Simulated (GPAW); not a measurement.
# GaN (P6_3mc) in GPAW: notebook, part 2 of 2

GPAW 26.7.0.

### 4 Equation of state, PBE

run.py reads:

```python
from ase import Atoms
from ase.eos import EquationOfState
from ase.io import Trajectory
from ase.units import GPa
from gpaw import GPAW

atoms = Atoms(['Ga', 'Ga', 'N', 'N'],
              cell=[[3.18, 0.0, 0.0],
                    [-1.59, 2.753960784, 0.0],
                    [0.0, 0.0, 5.166]],
              scaled_positions=[[0.6666666667, 0.3333333333, 0.5],
                                [0.3333333333, 0.6666666667, 0.0],
                                [0.6666666667, 0.3333333333, 0.875],
                                [0.3333333333, 0.6666666667, 0.375]],
              pbc=True)

traj = Trajectory('eos.traj', 'w')
volumes, energies = [], []
for x in [0.94, 0.96, 0.98, 1.0, 1.02, 1.04, 1.06]:
    a = atoms.copy()
    a.set_cell(atoms.cell * x**(1 / 3), scale_atoms=True)
    calc = GPAW(mode='fd',
                h=0.16,
                xc='PBE',
                kpts={'size': (7, 7, 4), 'gamma': True},
                occupations={'name': 'fermi-dirac', 'width': 0.05},
                nbands=18,
                convergence={'density': 1e-05, 'energy': 1e-05},
                maxiter=150,
                txt=f'eos-{x:.2f}.txt')
    a.calc = calc
    energies.append(a.get_potential_energy(force_consistent=True))
    volumes.append(a.get_volume())
    calc.write(f'eos-{x:.2f}.gpw')
    traj.write(a)
    print(f'{x:.2f} {volumes[-1]:10.4f} A^3 {energies[-1]:14.6f} eV', flush=True)

v0, e0, B = EquationOfState(volumes, energies, eos='birchmurnaghan').fit()
print(f'V0 = {v0:.4f} A^3, E0 = {e0:.6f} eV, B0 = {B / GPa:.2f} GPa')
```

Potentials or basis: GPAW PAW data sets (gpaw-data 1.2.1), fd.

On the command line:

```sh
> OMP_NUM_THREADS=1 python run.py
```

The log of the run:

```text
__  _  _
 | _ |_)|_||  |
 |__||  | ||/\| - 26.7.0

Input parameters:
  mode=FD(),
  convergence={'density': 1e-05, 'energy': 1e-05},
  h=0.16,
  kpts=MonkhorstPack(size=(7, 7, 4), gamma=True),
  maxiter=150,
  nbands=18,
  occupations=Occupations(name='fermi-dirac', width=0.05),
  xc=XC(name='PBE')

Diagonalizing LCAO Hamiltonian
Converting LCAO to fd mode

           N

           Ga
        N

        Ga

Atoms  # Å, Bohr magnetons
|   | symbol |         x |        y |        z |    initial magnetic moments |
|---|--------|-----------|----------|----------|-----------------------------|
| 0 |     Ga |  1.557542 | 0.899247 | 2.530271 | ( 0.0000,  0.0000,  0.0000) |
| 1 |     Ga | -0.000000 | 1.798494 | 0.000000 | ( 0.0000,  0.0000,  0.0000) |
| 2 |      N |  1.557542 | 0.899247 | 4.427974 | ( 0.0000,  0.0000,  0.0000) |
| 3 |      N | -0.000000 | 1.798494 | 1.897703 | ( 0.0000,  0.0000,  0.0000) |

Unit cell  # Å
| periodic |         x |        y |        z |  lengths |     angles |
|----------|-----------|----------|----------|----------|------------|
|      yes |  3.115084 | 0.000000 | 0.000000 | 3.115084 |  90.000000 |
|      yes | -1.557542 | 2.697742 | 0.000000 | 3.115084 |  90.000000 |
|      yes |  0.000000 | 0.000000 | 5.060542 | 5.060542 | 120.000000 |

Number of symmetries: 6
Symmetry operations  # r_c * U_cc + t_c -> r_c
|   | kind |            matrix            |
|---|------|------------------------------|
| 0 |  σ   |  1, 1, 0,  0,-1, 0,  0, 0, 1 |
| 1 |  E   |  1, 0, 0,  0, 1, 0,  0, 0, 1 |
| 2 |  C3  |  0, 1, 0, -1,-1, 0,  0, 0, 1 |
| 3 |  σ   |  0,-1, 0, -1, 0, 0,  0, 0, 1 |
| 4 |  σ   | -1, 0, 0,  1, 1, 0,  0, 0, 1 |
| 5 |  C3  | -1,-1, 0,  1, 0, 0,  0, 0, 1 |

BZ-sampling:
  Number of BZ points: 196
  Number of IBZ points: 28

  Monkhorst-Pack size: [7, 7, 4]
  Monkhorst-Pack shift: [0.0, 0.0, 0.125]

K-points  # in reciprocal-cell coordinates
|     |                                coordinates |     weight |
|-----|--------------------------------------------|------------|
|   0 | (  0.00000000,   0.00000000,   0.00000000) | 0.00510204 |
|   1 | (  0.00000000,   0.00000000,   0.25000000) | 0.01020408 |
|   2 | (  0.00000000,   0.00000000,   0.50000000) | 0.00510204 |
|   3 | (  0.14285714,   0.00000000,  -0.25000000) | 0.03061224 |
|   4 | (  0.14285714,   0.00000000,   0.00000000) | 0.03061224 |
|   5 | (  0.14285714,   0.00000000,   0.25000000) | 0.03061224 |
|   6 | (  0.14285714,   0.00000000,   0.50000000) | 0.03061224 |
|   7 | (  0.28571429,  -0.14285714,   0.00000000) | 0.03061224 |
|   8 | (  0.28571429,  -0.14285714,   0.25000000) | 0.06122449 |
|   9 | (  0.28571429,  -0.14285714,   0.50000000) | 0.03061224 |
| ... |                                            |            |
|  27 | (  0.42857143,   0.42857143,   0.50000000) | 0.03061224 |

Uniform wave function grid shape: (np.int64(16), np.int64(16), np.int64(32))
Spin-components: 1 (collinear spins)
Bands:           18
Projectors:      20
Spin-degeneracy: 2
Datatype:        complex128

Parallelization:
  kpt:    1
  domain: 1
  band:   1

Density:
  Valence electrons: 16.0
  Components: 1
  Grid points: [16 16 32]
  Charge: 0.0  # |e|

Potential:
  Grid points: [16 16 32]

species:
  Ga:
    name:    Gallium
    Z:       31.0
    valence: 3
    core:    28
    charge:  0.0  # [|e|]
    compensation charges:
      type: gauss
      rc: 0.37  # [Å]
      lmax: 2
    cutoffs:
      filter: 2.06  # [Å]
      core: 4.17  # [Å]
    projectors
    | kind |    occ | energy [eV] | rcut [Å] |
    |------|--------|-------------|----------|
    |   4s |  2.000 |      -8.945 |    1.164 |
    |   4p |  1.000 |      -2.580 |    1.164 |
    |    s |        |      18.266 |    1.164 |
    |    p |        |      24.631 |    1.164 |
    |    d |        |       0.000 |    1.164 |

    Using partial waves for Ga as LCAO basis

  N:
    name:    Nitrogen
    Z:       7.0
    valence: 5
    core:    2
    charge:  0.0  # [|e|]
    compensation charges:
      type: gauss
      rc: 0.18  # [Å]
      lmax: 2
    cutoffs:
      filter: 1.11  # [Å]
      core: 0.96  # [Å]
    projectors
    | kind |    occ | energy [eV] | rcut [Å] |
    |------|--------|-------------|----------|
    |   2s |  2.000 |     -18.583 |    0.603 |
    |   2p |  3.000 |      -7.089 |    0.529 |
    |    s |        |       8.629 |    0.603 |
    |    p |        |      20.123 |    0.529 |
    |    d |        |       0.000 |    0.577 |

    Using partial waves for N as LCAO basis

Reference energy: -108732.786066  # eV

eigensolver:
  PPCG
  Converge bands: occupied
  niter=2

density mixing:
  MSR1-Mixer
  Pratt-step length: 0.05
  Maximum mixing coefficient: 0.75
  Old densities: 10
  SVD Regularization: 0.005
  Good broyden scale: 1.0
  Trust region scale: 1.0
  Backstep threshold: 4.0
  History deletion threshold: 6.0
  Fourier metric: weight=20.0, sigma=0.015

occupation numbers:
  Fermi-Dirac:
    width: 0.0500  # eV

FastPoissonSolver using
    Stencil: 8*3+1=25 point O(h^6) finite-difference Laplacian
    FFT axes: [np.int64(0), np.int64(1), np.int64(2)]
    FST axes: []

xc functional:
  name: PBE with 2 nearest neighbor stencil
interpolation: tri-quintic # 5. degree polynomial

convergence criteria:
- Maximum integral of absolute [dens]ity change: 1e-05 electrons / valence electron
- Maximum [total energy] change in last 3 cyles: 1e-05 eV / valence electron
- Maximum integral of absolute [eigenst]ate change: 4e-08 eV^2 / valence electron
maximum number of iterations: 150

SCF iterations
|iter     | |      energy | eigst |  dens |
|---------|-|-------------|-------|-------|
|iter:   1| |  -27.768842 | +0.58 |       |
|iter:   2| |  -26.741389 | -0.66 | -0.56 |
|iter:   3| |  -23.796404 | +0.04 | -0.61 |
|iter:   4| |  -23.803652 | -1.18 | -1.31 |
|iter:   5| |  -23.807910 | -1.93 | -1.58 |
|iter:   6| |  -23.807992 | -3.18 | -2.75 |
|iter:   7| |  -23.808007c| -4.18 | -3.29 |
|iter:   8| |  -23.808008c| -5.19 | -3.91 |
|iter:   9| |  -23.808008c| -6.07 | -4.42 |
|iter:  10| |  -23.808008c| -6.96 | -4.80 |
|iter:  11| |  -23.808008c| -7.54c| -5.51c|

Converged in 11 steps
Energy contributions relative to reference atoms: (reference = -108732.786066)

Energy contributions:
  Kinetic:          95.774240
  Coulomb:         -83.835544
  Zero:              1.025546
  External:          0.000000
  Xc:              -36.772251
  Entropy:          -0.000000
  Spinorbit:         0.000000
  ----------------------------
  Free energy:     -23.808008
  Extrapolated:    -23.808008

dipole moment: (-0.000000, 0.000000, -11.261719)  # |e|*Ang

Fermi level: 8.717
Eigenvalues  # (at kpt = [0.000, 0.000, 0.000])
| band index |      eig [eV] | occ [0-2] |
|------------|---------------|-----------|
|          0 |        -9.198 |     2.000 |
|          1 |        -6.554 |     2.000 |
|          2 |        -0.179 |     2.000 |
|          3 |         6.174 |     2.000 |
|          4 |         6.180 |     2.000 |
|          5 |         7.278 |     2.000 |
|          6 |         7.307 |     2.000 |
|          7 |         7.316 |     2.000 |
|          8 |         9.860 |     0.000 |
|          9 |        12.182 |     0.000 |
|         10 |        17.062 |     0.000 |
|         11 |        17.723 |     0.000 |
|         12 |        17.724 |     0.000 |
|         13 |        18.725 |     0.000 |
|         14 |        19.667 |     0.000 |
|         15 |        19.669 |     0.000 |
|        ... |               |           |
|         17 |        23.067 |     0.000 |

Gap: 2.545 eV
Transition (v -> c):
  (s=0, k=0, n=7, [0.00, 0.00, 0.00]) -> (s=0, k=0, n=8, [0.00, 0.00, 0.00])
No difference between direct/indirect transitions
# Writing to eos-0.94.gpw (mode='')
```

Results:

* Equilibrium volume: 12.15 Å³/atom (rough: see the caveat)
* Bulk modulus at fixed shape and positions: 196 GPa (rough)

Energy against volume, from the lowest point:
| volume (Å³/atom) | energy (meV/atom) |
| --- | --- |
| 10.632 | 142.65 |
| 10.858 | 99.40 |
| 11.084 | 64.95 |
| 11.310 | 38.43 |
| 11.537 | 19.19 |
| 11.763 | 6.61 |
| 11.989 | 0.00 |

Caveat: the data sets keep Ga 3d, Li 1s and Be 1s frozen, and some such compounds lay over 1.5 % in volume off other programs; the real-space grid adds noise to forces; the minimum lies near or beyond the end of the volumes run; the cell was scaled at fixed shape and fractional positions, which overstates the stiffness of a crystal with free parameters, most of all of layers and chains.

### 5 Summary

```csv
task,level,potentials or basis,spin,cutoff (eV),band path,band points,spin axis theta (degrees),spin axis phi (degrees),soc after scf,grid spacing,gap on the mesh (eV),largest force (eV/Å)
band structure,optPBE-vdW,"GPAW PAW data sets (gpaw-data 1.2.1), pw","SOC, no magnetisation",800,"GMKGALHA,LM,KH",80,0,0,second variation,-,2.19,0.18
band structure,vdW-DF-cx,"GPAW PAW data sets (gpaw-data 1.2.1), pw","SOC, no magnetisation",800,"GMKGALHA,LM,KH",100,0,0,second variation,-,2.10,0.18
equation of state,PBE,"GPAW PAW data sets (gpaw-data 1.2.1), fd",off,-,-,-,-,-,-,0.16 Å,-,-
```

Alike in all rows: cell as given; k mesh 7 × 7 × 4; smearing fermi-dirac 0.05 eV.

Caveats: spin-orbit coupling was added after a scalar SCF, so levels and gaps hold it while energy, forces, pressure and moments don't (some runs); this program's spin-orbit splittings come out too wide for heavy elements (some runs); the PAW data sets were made with another functional, which shifts forces and pressure a little (some runs); the data sets keep Ga 3d, Li 1s and Be 1s frozen, and some such compounds lay over 1.5 % in volume off other programs (some runs); the real-space grid adds noise to forces (some runs); the minimum lies near or beyond the end of the volumes run (some runs); the cell was scaled at fixed shape and fractional positions, which overstates the stiffness of a crystal with free parameters, most of all of layers and chains (some runs).

Absolute energies hang on the potentials; compare differences alone.

### 6 How close it comes

Step 2. A measured gap of GaN is 3.503 eV (direct; quoted in “Studying electronic properties in GaN without electrical contacts using γ-γ vs e−-γ Perturbed Angular Correlations”, 2019, pmc:6823545); the calculated 2.19 eV misses it by -1.31 eV. The value is that of optPBE-vdW, without temperature or zero-point motion.

Step 3. A measured gap of GaN is 3.503 eV (direct; quoted in “Studying electronic properties in GaN without electrical contacts using γ-γ vs e−-γ Perturbed Angular Correlations”, 2019, pmc:6823545); the calculated 2.10 eV misses it by -1.40 eV. The value is that of vdW-DF-cx, without temperature or zero-point motion.
